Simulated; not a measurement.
SrH2I2O7, one structure, two calculations

Cell: a structure deposited in the COD, its atoms then relaxed with PBE in this cell.

```cif
data_SrH2I2O7
_symmetry_space_group_name_H-M 'C2/c'
_symmetry_Int_Tables_number 15
_cell_length_a 13.1012
_cell_length_b 7.7480
_cell_length_c 8.9003
_cell_angle_alpha 90.000
_cell_angle_beta 132.563
_cell_angle_gamma 90.000
loop_
_atom_site_label
_atom_site_type_symbol
_atom_site_symmetry_multiplicity
_atom_site_Wyckoff_symbol
_atom_site_fract_x
_atom_site_fract_y
_atom_site_fract_z
Sr Sr 4 e 0.5000 0.6531 0.7500
H H 8 f 0.4714 0.2572 0.6363
I I 8 f 0.3130 0.0337 0.7994
O11 O 8 f 0.3151 0.0875 0.0021
O15 O 8 f 0.4215 0.8355 0.9123
O19 O 8 f 0.1432 0.9337 0.6222
O23 O 4 e 0.5000 0.3297 0.7500
```

One atom of each set is listed; the run and its k-mesh use a cell of 24 atoms with edges of 7.61, 7.61, 8.90 Å.

First run. Method: Kohn–Sham DFT, PBE, plane waves and PAW, scalar-relativistic, 420 eV cutoff, Γ-centred 4×4×4 k-points, Fermi–Dirac smearing 0.02 eV.

```csv
site,V_zz (10²¹ V/m²),η
Sr,7.56,0.01
H,3.48,0.12
I,-51.0,0.12
O11,14.61,0.08
O15,13.58,0.07
O19,13.98,0.13
O23,-13.72,0.83
```

Second run. The same atoms and settings, except that the functional is r2SCAN and the cutoff is 500 eV.

Problem. What does the second run give?

Solution. 

| site | V_zz | η | change of V_zz |
| --- | --- | --- | --- |
| Sr | 7.92 | 0.03 | +0.36 |
| H | 3.38 | 0.12 | -0.10 |
| I | -53.6 | 0.12 | -2.62 |
| O11 | 15.32 | 0.09 | +0.71 |
| O15 | 14.43 | 0.07 | +0.85 |
| O19 | 14.75 | 0.13 | +0.77 |
| O23 | -14.06 | 0.83 | -0.34 |

The largest change of V_zz is on I, from -51.0 to -53.6. In per cent, |V_zz| changes by +5 on Sr, -3 on H, +5 on I, +2 to +6 on O (all sites that start above 0.5).

Without spin–orbit coupling the gradients at and beside I can be off by some per cent, at some sites by more. The lattice is static: at room temperature water may turn and average the couplings of its hydrogen.
For the second run: The largest force is 0.8 eV/Å, so the atoms aren't at the calculated equilibrium and relaxing them would move these values. With these PAW files V_zz is typically within 2 to 3 % of all-electron values, but misses above 10 % occur on I.

Of two timed runs behind this (inputs of 24 atoms), the shorter needed 3.8 min of wall time and the longer 6.3 min, on one thread of Arm Neoverse V1. Launch command: `dft run input.yaml --threads 1 --pin off --max-ram 3072MiB --backend cpu --events-out ev --progress --plain --runs-dir out`. The hosts were shared, so the times are rough. The program was a development build.
